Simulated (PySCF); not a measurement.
Runs of PySCF 2.14.0 on GeSe. Symmetry: Fm-3m, No. 225, cubic system. Conventional cell: a = 5.617 Å, b = 5.617 Å, c = 5.617 Å, α = 90.00°, β = 90.00°, γ = 90.00°. Se (site symmetry m-3m) has 6 Ge at 2.81 Å as nearest neighbours. Ge (site symmetry m-3m) has 6 Se at 2.81 Å as nearest neighbours. Measurements of this composition are mostly on another form, of space group No. 62.

```csv
task,level,potentials or basis,cell,k mesh,smearing,density cutoff,exponents discarded below (exp_to_discard),potentials,conv_tol,max_cycle,mesh quality,gap on the mesh (eV)
MP2 correlation energy,HF,DZVP-MOLOPT-GGA/GTH-GGA (UZH) (potentials made for PBE),as given,2 × 2 × 2,fixed,60 Ha,0.05 1/bohr^2,"Ge GTH-GGA-q4, Se GTH-GGA-q6",1e-08 Ha,60,coarse,5.64
density of states,PBE,DZVP-MOLOPT-SR/GTH-PBE (potentials made for PBE),as given,8 × 8 × 8,fermi-dirac 0.05 eV,112 Ha,0.02 1/bohr^2,"Ge GTH-PBE-q4, Se GTH-PBE-q6",1e-07 Ha,60,not flagged,(a)
atomic charges,PBE,DZVP-MOLOPT-GGA/GTH-GGA (UZH) (potentials made for PBE),as given,2 × 2 × 2,fixed,60 Ha,0.05 1/bohr^2,"Ge GTH-GGA-q4, Se GTH-GGA-q6",1e-07 Ha,60,coarse,0.27
single point,PBE,DZVP-MOLOPT-SR/GTH-PBE (potentials made for PBE),"atoms moved at random, drawn with an rms of 0.05 Å",4 × 4 × 4,fermi-dirac 0.05 eV,80 Ha,0.05 1/bohr^2,"Ge GTH-PBE-q4, Se GTH-PBE-q6",1e-07 Ha,60,coarse,0.14
```

Alike in all rows: no spin polarisation.

Question: Estimate the missing entries.

Answer: (a) 0.10.

Caveats: some runs use coarse meshes; the basis of atomic orbitals isn't converged, which shifts pressures, moduli and gaps; the density mesh is thin for the hardest basis functions, which adds noise to energies, forces and pressure (some runs); mesh and basis are far too small for converged many-body values: gaps can be off by tenths of an eV to over 1 eV, and much correlation energy is missing (some runs); on so small a mesh gaps with full-range exact exchange can be off by tenths of an eV to over 1 eV (some runs).

A k mesh can miss the band edges, and the runs leave out spin-orbit coupling on Ge, Se.

Run times: 4 timed runs behind this (inputs of 2 atoms) took 7.8 s to 8 min of wall time each, on 2 to 4 threads of various AMD EPYC, Arm Neoverse and Intel Xeon processors. The hosts were shared with other jobs.
